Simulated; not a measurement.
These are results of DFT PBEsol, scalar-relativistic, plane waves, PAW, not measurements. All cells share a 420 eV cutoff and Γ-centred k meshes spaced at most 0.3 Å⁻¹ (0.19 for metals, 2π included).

These are static lattice energies at zero pressure. Larger cells and other orderings weren't all tried, so the list isn't exhaustive. The k mesh leaves about 4 meV/atom of noise in metals. No run is spin-polarised.

14 distinct structures were compared, and only named types are asked about.

Which is lower for Sr, the bcc or the simple cubic structure, and by how much?

The bcc structure, by 384 meV/atom. It takes 51.0 Å³/atom against 52.7.

Which is lower for Sr, the fcc or the beta-tungsten (A15) structure, and by how much?

The fcc structure, by 32 meV/atom. It takes 51.8 Å³/atom against 52.4.

Which is lower for Sr, the bcc or the omega structure, and by how much?

The bcc structure, by 56 meV/atom. It takes 51.0 Å³/atom against 52.1.

Run times: 30 of the runs behind this (PBEsol cell relaxation) needed 1.5 s to 13 min of wall time each (median 31 s), on 1 to 4 threads of various Arm Neoverse and Intel Xeon processors (where recorded). Some hosts were shared, so the times are rough. The program was a development build.
